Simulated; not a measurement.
Input and command of a calculation (plane waves; scalar-relativistic PAW potentials unless the input names others):

```yaml
crystal:
  lattice:
    - [0.0, 3.0942582285, 3.0942582285]
    - [3.0942582285, 0.0, 3.0942582285]
    - [3.0942582285, 3.0942582285, 0.0]
  atoms:
    - { symbol: Mg, position: [0.0, 0.0, 0.0] }
    - { symbol: Se, position: [0.25, 0.25, 0.25] }
basis:
  ecutwfc: 420
kpoints:
  mp_grid: { grid: [8, 8, 8] }
hamiltonian:
  xc: pbe
  pseudopotentials: { kind: nc }
scf:
  occupations: { method: gaussian, width: 0.02 }
  max_iter: 80
output:
  forces: true
  eigenvalues: true
  stress: true
magnetization:
  spin_polarized: true
  spin_orbit: true
```

```bash
dft run input.yaml --threads 1 --pin off --max-ram 2560MiB --backend cpu --events-out ev --progress --plain --runs-dir out
```

Problem. Will this input run?

Solution. The program refuses it, because of spin-orbit coupling on scalar files and without noncollinear: true (magnetization: not typed → {"spin_polarized": true, "spin_orbit": true}; hamiltonian.pseudopotentials: not typed → {"kind": "nc"}). Without those keys it is accepted.

Abridged log:
```
Error: 2 input errors — fix all and re-run
  1. inconsistent input (magnetization.spin_orbit, magnetization.noncollinear): true requires noncollinear: true — spin–orbit coupling acts on 2-spinor wavefunctions; set both flags
  2. inconsistent input (magnetization.spin_orbit, hamiltonian.pseudopotentials.kind): true requires a fully-relativistic hamiltonian.pseudopotentials.kind (nc_fr or paw_fr), or kind: all_electron without datasets and paw, which then solves Dirac's equation on LAPW. paw_fr resolves this project's PAW files (source: dft) by j as it reads them
```